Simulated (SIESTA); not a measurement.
# Ge (Fd-3m) in SIESTA: further runs, part 4 of 4

SIESTA 5.4.2. Earlier steps stand in the parts before.

## Step 13: Single point, PBEsol, 21.28 Å³/atom

Ge.fdf reads:

```
SystemName                      Germanium
SystemLabel                     Ge
NumberOfSpecies                 1
NumberOfAtoms                   2
%block ChemicalSpeciesLabel
  1  32 Ge
%endblock ChemicalSpeciesLabel

LatticeConstant                 1.0 Ang
%block LatticeVectors
     0.0000000000     2.7711609388     2.7711609388
     2.7711609388     0.0000000000     2.7711609388
     2.7711609388     2.7711609388     0.0000000000
%endblock LatticeVectors
AtomicCoordinatesFormat         Fractional
%block AtomicCoordinatesAndAtomicSpecies
     0.7500000000     0.7500000000     0.7500000000  1  Ge
     0.5000000000     0.5000000000     0.5000000000  1  Ge
%endblock AtomicCoordinatesAndAtomicSpecies

%block kgrid.MonkhorstPack
    8   0   0  0.0
    0   8   0  0.0
    0   0   8  0.0
%endblock kgrid.MonkhorstPack
XC.Functional                   GGA
XC.Authors                      PBEsol
PAO.BasisSize                   DZP
PAO.EnergyShift                 0.003 Ry
Mesh.Cutoff                     800 Ry
OccupationFunction              FD
ElectronicTemperature           0.05 eV
MaxSCFIterations                120
SCF.MustConverge                false
SCF.Mixer.Method                Pulay
SCF.Mixer.Weight                0.25
SCF.Mixer.History               8
SCF.DM.Tolerance                5.0e-05
SCF.H.Tolerance                 1.0e-03 eV
WriteForces                     true
Charge.Mulliken                 end
%block PAO.Basis
  Ge 4
  n=4 0 2
    5.960 0.000
  n=4 1 2
    8.130 0.000
  n=3 2 2
    3.189 0.000
  n=4 2 1
    8.130
%endblock PAO.Basis
```

Command:

```console
siesta Ge.fdf > Ge.out 2>&1
```

It converged, with:

* Free energy: -4853.6929 eV
* Pressure: 7.2 GPa
* Band gap on the k mesh: 0.33 eV, indirect (least direct gap 0.66 eV)

Caveat: the basis of atomic orbitals isn't converged, which shifts pressures, moduli and gaps.

## Step 14: Single point, PBEsol, 21.73 Å³/atom

Changes to Ge.fdf since step 13:

```diff
@@ -10,5 +10,5 @@
 %block LatticeVectors
-     0.0000000000     2.7711609388     2.7711609388
-     2.7711609388     0.0000000000     2.7711609388
-     2.7711609388     2.7711609388     0.0000000000
+     0.0000000000     2.7906767997     2.7906767997
+     2.7906767997     0.0000000000     2.7906767997
+     2.7906767997     2.7906767997     0.0000000000
 %endblock LatticeVectors
```

Command:

```console
siesta < Ge.fdf > Ge.out 2>&1
```

The run converged. Its results:

| Item | Value |
| --- | --- |
| Free energy | -4853.7272 eV |
| Pressure | 4.9 GPa |
| Band gap on the k mesh | 0.26 eV, indirect (least direct gap 0.43 eV) |

Caveat: the basis of atomic orbitals isn't converged, which shifts pressures, moduli and gaps.

## Step 15: Single point, PBEsol, 22.19 Å³/atom

Changes to Ge.fdf since step 14:

```diff
@@ -10,5 +10,5 @@
 %block LatticeVectors
-     0.0000000000     2.7906767997     2.7906767997
-     2.7906767997     0.0000000000     2.7906767997
-     2.7906767997     2.7906767997     0.0000000000
+     0.0000000000     2.8099234548     2.8099234548
+     2.8099234548     0.0000000000     2.8099234548
+     2.8099234548     2.8099234548     0.0000000000
 %endblock LatticeVectors
```

Potentials or basis: PseudoDojo 0.4 standard (PBEsol files), DZP (energy shift 0.003 Ry; two zetas on semicore shells).

Command:

```console
siesta Ge.fdf > Ge.out 2>&1
```

It converged, with:

```yaml
Free_energy: -4853.7497 eV
Pressure: 3.1 GPa
Band_gap_on_the_k_mesh: 0.19 eV, indirect (least direct gap 0.22 eV)
```

Caveat: the basis of atomic orbitals isn't converged, which shifts pressures, moduli and gaps.

## Step 16: Single point, PBEsol, 23.09 Å³/atom

Changes to Ge.fdf since step 15:

```diff
@@ -10,5 +10,5 @@
 %block LatticeVectors
-     0.0000000000     2.8099234548     2.8099234548
-     2.8099234548     0.0000000000     2.8099234548
-     2.8099234548     2.8099234548     0.0000000000
+     0.0000000000     2.8476450493     2.8476450493
+     2.8476450493     0.0000000000     2.8476450493
+     2.8476450493     2.8476450493     0.0000000000
 %endblock LatticeVectors
```

Command:

```console
siesta Ge.fdf > Ge.out 2>&1
```

It converged, with:

| Item | Value |
| --- | --- |
| Free energy | -4853.7696 eV |
| Pressure | 0.4 GPa |
| Band gap on the k mesh | none (metal or under the smearing width) |

Caveat: the basis of atomic orbitals isn't converged, which shifts pressures, moduli and gaps.

## Step 17: Single point, PBEsol, 23.54 Å³/atom

Changes to Ge.fdf since step 16:

```diff
@@ -10,5 +10,5 @@
 %block LatticeVectors
-     0.0000000000     2.8476450493     2.8476450493
-     2.8476450493     0.0000000000     2.8476450493
-     2.8476450493     2.8476450493     0.0000000000
+     0.0000000000     2.8661367691     2.8661367691
+     2.8661367691     0.0000000000     2.8661367691
+     2.8661367691     2.8661367691     0.0000000000
 %endblock LatticeVectors
```

Command:

```console
siesta Ge.fdf > Ge.out 2>&1
```

The run converged. Its results:

- Free energy: -4853.7678 eV
- Pressure: -1.0 GPa
- Band gap on the k mesh: none (metal or under the smearing width)

Caveat: the basis of atomic orbitals isn't converged, which shifts pressures, moduli and gaps.

## Step 18: Single point, PBEsol, 24.00 Å³/atom

Changes to Ge.fdf since step 17:

```diff
@@ -10,5 +10,5 @@
 %block LatticeVectors
-     0.0000000000     2.8661367691     2.8661367691
-     2.8661367691     0.0000000000     2.8661367691
-     2.8661367691     2.8661367691     0.0000000000
+     0.0000000000     2.8843929095     2.8843929095
+     2.8843929095     0.0000000000     2.8843929095
+     2.8843929095     2.8843929095     0.0000000000
 %endblock LatticeVectors
```

Potentials or basis: PseudoDojo 0.4 standard (PBEsol files), DZP (energy shift 0.003 Ry; two zetas on semicore shells).

Command:

```console
siesta Ge.fdf > Ge.out 2>&1
```

The run converged. Its results:

| Property | Result |
| --- | --- |
| Free energy | -4853.7584 eV |
| Pressure | -2.2 GPa |
| Band gap on the k mesh | none (metal or under the smearing width) |

Caveat: the basis of atomic orbitals isn't converged, which shifts pressures, moduli and gaps.

## Step 19: Equation of state, PBEsol

This step only gathers the single runs of the series.

Results:

```yaml
Equilibrium_volume: 23.19 Å³/atom
Bulk_modulus: 67 GPa
Pressure_derivative_of_the_bulk_modulus: "4.1 (rough: it moves with the points fitted)"
```

Energy against volume, from the lowest point:
```
volume (Å³/atom)  energy (meV/atom)
          21.281              38.35
          21.733              21.23
          22.186               9.95
          22.639               3.07
          23.092               0.00
          23.545               0.93
          23.997               5.61
```

Caveat: the basis of atomic orbitals isn't converged, which shifts pressures, moduli and gaps.

## Step 20: Summary

```tsv
task	level	potentials or basis	cell	gap on the mesh (eV)	pressure (GPa)	largest force (eV/Å)
single point	PBE	PseudoDojo 0.4 standard (PBE files), DZP (energy shift 0.003 Ry; two zetas on semicore shells)	as given	0.07	5.1	-
single point	PBE	PseudoDojo 0.4 standard (PBE files), DZP (energy shift 0.003 Ry; two zetas on semicore shells)	atoms moved at random, drawn with an rms of 0.05 Å	none	5.3	0.75
equation of state	PBE	PseudoDojo 0.4 standard (PBE files), DZP (energy shift 0.003 Ry; two zetas on semicore shells)	as given	-	-	-
single point	PBEsol	PseudoDojo 0.4 standard (PBEsol files), DZP (energy shift 0.003 Ry; two zetas on semicore shells)	as given	none	1.8	-
single point	PBEsol	PseudoDojo 0.4 standard (PBEsol files), DZP (energy shift 0.003 Ry; two zetas on semicore shells)	atoms moved at random, drawn with an rms of 0.05 Å	none	1.9	0.73
equation of state	PBEsol	PseudoDojo 0.4 standard (PBEsol files), DZP (energy shift 0.003 Ry; two zetas on semicore shells)	as given	-	-	-
```

Alike in all rows: no spin polarisation; k mesh 8 × 8 × 8; smearing fermi-dirac 0.05 eV; grid cutoff 800 Ry; energy shift 0.003 Ry.

Caveats: the basis of atomic orbitals isn't converged, which shifts pressures, moduli and gaps; the minimum lies near or beyond the end of the volumes run (some runs).

Total energies depend on the potentials used, so only differences within one code and one set of settings carry meaning.

## Step 21: Against experiment

Step 2. Against the measured gap of Ge, 0.807 eV (direct; 300 K; “Electronic and optical properties of SixGe1-x-ySny alloys lattice-matched to Ge”, 2021, arxiv:2109.02782), the calculated 0.07 eV is off by -0.73 eV. 3 values of this kind are on record (0.666 to 0.807 eV); this one was drawn at random among those near their median. Spin-orbit coupling on Ge is left out. The value is that of PBE in an atomic basis (PseudoDojo 0.4 standard (PBE files), DZP (energy shift 0.003 Ry; two zetas on semicore shells)), whose error adds to the functional's, on a finite k mesh, which can miss the band edges, without temperature or zero-point motion. Semilocal functionals fall short of measured gaps as a rule.

Step 11. A measured gap of Ge is 0.666 eV (indirect; 293 K; “Electronic and optical properties of SixGe1-x-ySny alloys lattice-matched to Ge”, 2021, arxiv:2109.02782); the calculated 0.00 eV misses it by -0.67 eV. 3 values of this kind are on record (0.666 to 0.807 eV); this one was drawn at random among those near their median. Spin-orbit coupling on Ge is left out. The value is that of PBEsol in an atomic basis (PseudoDojo 0.4 standard (PBEsol files), DZP (energy shift 0.003 Ry; two zetas on semicore shells)), whose error adds to the functional's, on a finite k mesh, which can miss the band edges, without temperature or zero-point motion. Semilocal functionals fall short of measured gaps as a rule.

Step 19. Against the measured bulk modulus of Ge, 75.8 GPa (quoted in “Sub-monolayer structures of Ag overlayers on Ge(111): experimental observations and first-principles study”, 2019, arxiv:1908.00180), the calculated 67 GPa is off by -11.3 %. The fit is for a static lattice scaled at fixed shape and fixed fractional positions.
